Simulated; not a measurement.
**Epitaxial strain in MoP: moduli and critical thickness**

The calculation used DFT PBE, scalar-relativistic, plane waves, PAW. Settings: 420 eV cutoff, 18×18×16 k-mesh, Gaussian smearing of 0.10 eV, no spin polarisation.

The relaxed crystal:

```
CELL_PARAMETERS angstrom
3.24104 0.00000 0.00000
-1.62052 2.80683 0.00000
0.00000 0.00000 3.19523
ATOMIC_POSITIONS crystal
Mo 0.00000 0.00000 0.00000
P 0.33333 0.66667 0.50000
```

The a-b plane is strained alike in both directions, as on a substrate, while c and the atoms relax within the symmetry that the strain leaves. Stress is positive in compression; energies are free energies at the smearing used, per atom. In a metal the modulus and the response of c depend on the k mesh and the smearing, and in simple metals such as Al they can be off by tens of per cent.

A cell with an odd number of electrons and no spin polarisation is a metal by construction and may be lower with spin.

```tsv
strain (%)	c (Å)	σ in plane (GPa)	ΔE (meV/atom)
-6.0	3.3493	24.24	131.43
-4.0	3.2828	16.63	57.12
-2.0	3.2371	7.79	13.59
+0.0	3.1952	-0.04	0.00
+2.0	3.1563	-6.82	12.83
+4.0	3.1185	-12.53	48.70
+6.0	3.0789	-16.99	103.69
```

Task: Get the biaxial modulus twice, from the stresses and from the energies of the innermost pair.

Result: From stress: M = −Δσ/Δε = (7.79 − (-6.82)) / 0.040 = 365 GPa. Two in-plane directions each store σε/2, so the energy density is Mε²: M = (mean ΔE)/(V ε²) = 13.21 meV / (14.534 Å³ × 0.020²) × 0.16022 GPa Å³/meV = 364 GPa. The two agree.

Task: How well does Mε², with M from the stresses, predict the outermost points?

Result: 119.2 meV predicted against 131.4 computed at -6.0 %; 119.2 meV predicted against 103.7 computed at +6.0 %. Compression costs more than stretching, the usual sign of bonds that stiffen as they shorten.

Task: How does c respond, and up to what thickness can a film with 1 % or 2 % misfit stay coherent on a thick substrate?

Result: c answers with ε_c = −0.63 ε. In an isotropic solid that ratio is 2ν/(1 − ν), so ν = r/(2 + r) = 0.24. A film of thickness h stores Mε²h per area, 36.5 mJ/m² per nm at 1 %. The Matthews–Blakeslee balance for pure edge misfit dislocations, h = b/(8πf(1 + ν)) × (ln(h/b) + 1), with b taken as the in-plane vector a = 3.24 Å, solved by iteration, gives 3.5 nm at f = 1 % and 1.2 nm at 2 %. This is an isotropic estimate in which the moduli cancel; the real Burgers vector, glide system, anisotropy and slow kinetics can shift it by a factor of a few, mostly upward.

Wall time of the runs with 2 atoms in the input, where recorded: PBE single point, 14 s on one thread of Intel Xeon Platinum 8259CL (Skylake/Cascade Lake); PBE cell relaxation (6 runs), 24 to 50 s each on one thread of Intel Xeon Platinum 8488C (Sapphire Rapids). Launch command: `dft run input.yaml --threads 1 --pin off --max-ram 2560MiB --backend cpu --events-out ev --progress --plain --runs-dir out`. Each time covers all that its run computed. The hosts were shared, and the program was a development build.
